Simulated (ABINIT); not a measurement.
# Au (Im-3m) in ABINIT: further runs

One crystal, Au, is run at these levels: LDA, PBEsol, r2SCAN; tasks: equation of state.

All numbers are computed with ABINIT 10.8.3 (patched build); they aren't measurements. Logs are shortened: lines on timing, memory, paths and dates and some standing lists are left out, and cuts for length are marked. The log counts tension as positive stress, the text compression.

### 1 The crystal as given

Symmetry: Im-3m, No. 229, cubic system. Conventional cell: a = 3.315 Å, b = 3.315 Å, c = 3.315 Å, α = 90.00°, β = 90.00°, γ = 90.00°. Around Au (site symmetry m-3m) lie 8 Au at 2.87 Å.

This isn't the form of Au at room conditions, which is fcc.

### 2 Equation of state, LDA

Contents of run.abi:

```
# Datasets: one volume each
ndtset 7
getwfk -1
scalecart1 3*0.9795861087
scalecart2 3*0.9864848297
scalecart3 3*0.9932883884
scalecart4 3*1.0000000000
scalecart5 3*1.0066227096
scalecart6 3*1.0131594038
scalecart7 3*1.0196128224

# Pseudopotentials
pp_dirpath "./"
pseudos "Au.LDA_PW-JTH.xml"

# Structure
acell 3*1.0
rprim
    -3.1317845248     3.1317845248     3.1317845248
     3.1317845248    -3.1317845248     3.1317845248
     3.1317845248     3.1317845248    -3.1317845248
ntypat 1
znucl 79
natom 1
typat 1
xred
     0.0000000000     0.0000000000     0.0000000000

# Plane-wave basis
ecut 20.0
pawecutdg 40.0

# k points
kptopt 1
ngkpt 11 11 11
nshiftk 1
shiftk 0.0 0.0 0.0

# Exchange and correlation
ixc 7

# Bands and occupations
nband 10
occopt 3
tsmear 0.05 eV

# SCF cycle
nstep 100
tolvrs 1.0e-9

# Output
iomode 3
prtwf 1
prtden 0
prteig 0
prtebands 0
enunit 2
```

Potentials or basis: JTH PAW LDA v2.0.

Command:

```
abinit run.abi > log 2>&1
```

run.abo:

```text
.Version 10.8.3 of ABINIT
 DATASET    1 : space group Im -3 m (#229); Bravais cI (body-center cubic)
================================================================================
 Values of the parameters that define the memory need for DATASET  1.
     intxc =       0    ionmov =       0      iscf =      17    lmnmax =      18
     lnmax =       6     mgfft =      24  mpssoang =       3    mqgrid =    3001
     natom =       1  nloc_mem =       2    nspden =       1   nspinor =       1
    nsppol =       1      nsym =      48    n1xccc =       1    ntypat =       1
    occopt =       3   xclevel =       1
       mpw =         502          nfft =       13824          nkpt =          56
 PAW method is used; the additional fine FFT grid is defined by:
   mgfftf=        32    nfftf =     32768
================================================================================
================================================================================
[... 71 lines left out ...]
 DATASET    7 : space group Im -3 m (#229); Bravais cI (body-center cubic)
================================================================================
 Values of the parameters that define the memory need for DATASET  7.
     intxc =       0    ionmov =       0      iscf =      17    lmnmax =      18
     lnmax =       6     mgfft =      24  mpssoang =       3    mqgrid =    3001
     natom =       1  nloc_mem =       2    nspden =       1   nspinor =       1
    nsppol =       1      nsym =      48    n1xccc =       1    ntypat =       1
    occopt =       3   xclevel =       1
       mpw =         571          nfft =       13824          nkpt =          56
 PAW method is used; the additional fine FFT grid is defined by:
   mgfftf=        32    nfftf =     32768
================================================================================
================================================================================

--------------------------------------------------------------------------------
------------- Echo of variables that govern the present computation ------------
--------------------------------------------------------------------------------
 -outvars: echo values of preprocessed input variables --------
            acell      1.0000000000E+00  1.0000000000E+00  1.0000000000E+00 Bohr
              amu      1.96966540E+02
             ecut      2.00000000E+01 Hartree
           enunit           2
           getwfk          -1
                       outvar_i_n : Printing only first  50 k-points.
              ixc           7
           jdtset        1    2    3    4    5    6    7
                       outvar_i_n : Printing only first  50 k-points.
         kptrlatt       11    0    0      0   11    0      0    0   11
          kptrlen1     5.84504426E+01
          kptrlen2     5.88620790E+01
          kptrlen3     5.92680372E+01
          kptrlen4     5.96685091E+01
          kptrlen5     6.00636763E+01
          kptrlen6     6.04537111E+01
          kptrlen7     6.08387769E+01
            natom           1
            nband          10
[... 37 lines left out ...]
            typat      1
           useylm           1
                       outvars : Printing only first  50 k-points.
            znucl       79.00000

================================================================================

 chkinp: Checking input parameters for consistency, jdtset=   1.

 chkinp: Checking input parameters for consistency, jdtset=   2.
[... 46 lines left out ...]
 getcut: wavevector=  0.0000  0.0000  0.0000  ngfft=  32  32  32
         ecut(hartree)=     40.000   => boxcut(ratio)=   2.11731

--- Pseudopotential description ------------------------------------------------
- pspini: atom type   1  psp file is ./Au.LDA_PW-JTH.xml
 Pseudopotential format is: paw10
 basis_size (lnmax)=  6 (lmn_size= 18), orbitals=   0   0   1   1   2   2
 Spheres core radius: rc_sph= 2.50869560
 Shapefunction is SIN type: shapef(r)=[sin(pi*r/rshp)/(pi*r/rshp)]**2
 Radius for shape functions =  2.26305713
 Compensation charge density is not taken into account in XC energy/potential

   3.74278742E+02                                ecore*ucvol(ha*bohr**3)
--------------------------------------------------------------------------------

================================================================================

--- !BeginCycle
iteration_state: {dtset: 1, }
solver: {iscf: 17, nstep: 100, nline: 4, wfoptalg: 10, }
tolerances: {tolvrs: 1.00E-09, }
...
[... 1273 lines left out ...]
-Cartesian components of stress tensor (GPa)         [Pressure= -1.8231E+01 GPa]
- sigma(1 1)=  1.82305996E+01  sigma(3 2)=  0.00000000E+00
- sigma(2 2)=  1.82305996E+01  sigma(3 1)=  0.00000000E+00
- sigma(3 3)=  1.82305996E+01  sigma(2 1)=  0.00000000E+00

== END DATASET(S) ==============================================================
================================================================================

 -outvars: echo values of variables after computation  --------
            acell      1.0000000000E+00  1.0000000000E+00  1.0000000000E+00 Bohr
           etotal1    -3.4324640165E+01
           etotal2    -3.4324123369E+01
           etotal3    -3.4323358939E+01
           etotal4    -3.4322379223E+01
           etotal5    -3.4321216455E+01
           etotal6    -3.4319898210E+01
           etotal7    -3.4318445741E+01
            fcart1    -0.0000000000E+00 -0.0000000000E+00 -0.0000000000E+00
            fcart2    -0.0000000000E+00 -0.0000000000E+00 -0.0000000000E+00
            fcart3    -0.0000000000E+00 -0.0000000000E+00 -0.0000000000E+00
            fcart4    -0.0000000000E+00 -0.0000000000E+00 -0.0000000000E+00
            fcart5    -0.0000000000E+00 -0.0000000000E+00 -0.0000000000E+00
            fcart6    -0.0000000000E+00 -0.0000000000E+00 -0.0000000000E+00
            fcart7    -0.0000000000E+00 -0.0000000000E+00 -0.0000000000E+00
            rprim1    -3.0678526159E+00  3.0678526159E+00  3.0678526159E+00
                       3.0678526159E+00 -3.0678526159E+00  3.0678526159E+00
                       3.0678526159E+00  3.0678526159E+00 -3.0678526159E+00
[... 17 lines left out ...]
                       3.1932076585E+00  3.1932076585E+00 -3.1932076585E+00
           strten1     1.6152775692E-04  1.6152775692E-04  1.6152775692E-04
                       0.0000000000E+00  0.0000000000E+00  0.0000000000E+00
           strten2     2.6937357347E-04  2.6937357347E-04  2.6937357347E-04
                       0.0000000000E+00  0.0000000000E+00  0.0000000000E+00
           strten3     3.6252564832E-04  3.6252564832E-04  3.6252564832E-04
                       0.0000000000E+00  0.0000000000E+00  0.0000000000E+00
           strten4     4.4320045494E-04  4.4320045494E-04  4.4320045494E-04
                       0.0000000000E+00  0.0000000000E+00  0.0000000000E+00
           strten5     5.1152188808E-04  5.1152188808E-04  5.1152188808E-04
                       0.0000000000E+00  0.0000000000E+00  0.0000000000E+00
           strten6     5.6988316268E-04  5.6988316268E-04  5.6988316268E-04
                       0.0000000000E+00  0.0000000000E+00  0.0000000000E+00
           strten7     6.1964548423E-04  6.1964548423E-04  6.1964548423E-04
                       0.0000000000E+00  0.0000000000E+00  0.0000000000E+00
 Calculation completed.
```

It took 75 s on 1 thread of Arm Neoverse V1, shared host; peak memory 0.12 GiB.

Results:

```
Equilibrium volume : 16.68 Å³/atom (rough: see the caveat)
Bulk modulus       : 189 GPa (rough)
```

Energy against volume, from the lowest point:
| volume (Å³/atom) | energy (meV/atom) |
| --- | --- |
| 17.115 | 0.00 |
| 17.479 | 14.06 |
| 17.843 | 34.86 |
| 18.207 | 61.52 |
| 18.571 | 93.16 |
| 18.935 | 129.04 |
| 19.299 | 168.56 |

Caveat: pressures at fixed basis lie under the slope of the energies; the minimum lies near or beyond the end of the volumes run. Spin-orbit coupling is left out, which matters for the levels of Au.

### 3 Equation of state, PBEsol

run.abi: that of step 2 with these lines changed.

```diff
@@ -13,3 +13,3 @@
 pp_dirpath "./"
-pseudos "Au.LDA_PW-JTH.xml"
+pseudos "Au.GGA_PBE-JTH.xml"
 
@@ -31,2 +31,3 @@
 pawecutdg 40.0
+pawxcdev 0
 
@@ -39,3 +40,3 @@
 # Exchange and correlation
-ixc 7
+ixc -116133
```

Potentials or basis: JTH PAW PBE v2.0.

Command:

```
abinit run.abi > log 2>&1
```

Run time: 91 s. Hardware: 1 thread of Arm Neoverse V1, shared host; peak memory 0.13 GiB.

The run converged. Its results:

- Equilibrium volume: 17.16 Å³/atom (rough: see the caveat)
- Bulk modulus: 170 GPa (rough)

Energy against volume, from the lowest point:
```tsv
volume (Å³/atom)	energy (meV/atom)
17.115	0.00
17.479	2.87
17.843	12.94
18.207	29.28
18.571	50.97
18.935	77.26
19.299	107.53
```

Caveat: pressures at fixed basis lie under the slope of the energies; the minimum lies near or beyond the end of the volumes run; the PAW data sets were made with another functional, which shifts forces and pressure a little. Spin-orbit coupling is left out, which matters for the levels of Au.

### 4 Equation of state, r2SCAN

run.abi: that of step 3 with these lines changed.

```diff
@@ -29,5 +29,4 @@
 # Plane-wave basis
-ecut 20.0
-pawecutdg 40.0
-pawxcdev 0
+ecut 24.0
+pawecutdg 46.0
 
@@ -40,3 +39,5 @@
 # Exchange and correlation
-ixc -116133
+ixc -497498
+usekden 1
+pawxcdev 0
 
@@ -49,3 +50,3 @@
 nstep 100
-tolvrs 1.0e-9
+tolvrs 1.0e-7
```

Command:

```
abinit run.abi > log 2>&1
```

It took 8.3 min on 1 thread of Arm Neoverse V1, shared host; peak memory 0.15 GiB.

The run converged. Its results:

```
Equilibrium volume                      : 17.73 Å³/atom
Bulk modulus                            : 150 GPa
Pressure derivative of the bulk modulus : 5.6
```

Energy against volume, from the lowest point:
```tsv
volume (Å³/atom)	energy (meV/atom)
17.115	10.59
17.479	1.44
17.843	0.00
18.207	5.29
18.571	16.44
18.935	32.70
19.299	53.40
```

Caveat: pressures at fixed basis lie under the slope of the energies; the PAW data sets were made with another functional, which shifts forces and pressure a little. The run has no spin-orbit coupling, so splittings on Au are missing.
